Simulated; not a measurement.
Input and command of a plane-wave DFT calculation:

```yaml
crystal:
  lattice:
    - [3.318, 0.0, 0.0]
    - [0.0, 3.318, 0.0]
    - [0.0, 0.0, 3.002]
  atoms:
    - { symbol: Mg, position: [0.0, 0.0, 0.0] }
    - { symbol: Pd, position: [0.5, 0.5, 0.5] }
basis:
  ecutwfc: 500
kpoints:
  mp_grid: { grid: [16, 16, 16] }
hamiltonian:
  xc: r2scan
scf:
  occupations: { method: gaussian, width: 0.15 }
output:
  forces: true
  stress: true
  eigenvalues: true
```

```bash
dft run input.yaml --threads 1 --pin off --max-ram 2560MiB --backend cpu --events-out ev --progress --plain --runs-dir out
```

Processor: Oxide Virtual Turin-like Processor (Zen 5), 1 thread, on a host shared with other jobs.

Task: How long does it run, and how much memory does it take?

Result: About 33 s on 1 thread of Oxide Virtual Turin-like Processor (Zen 5) (shared host), peak memory 0.61 GiB. It solves 18 bands at 405 k points (the mesh reduced by symmetry) with about 843 plane waves, in 7 SCF iterations.
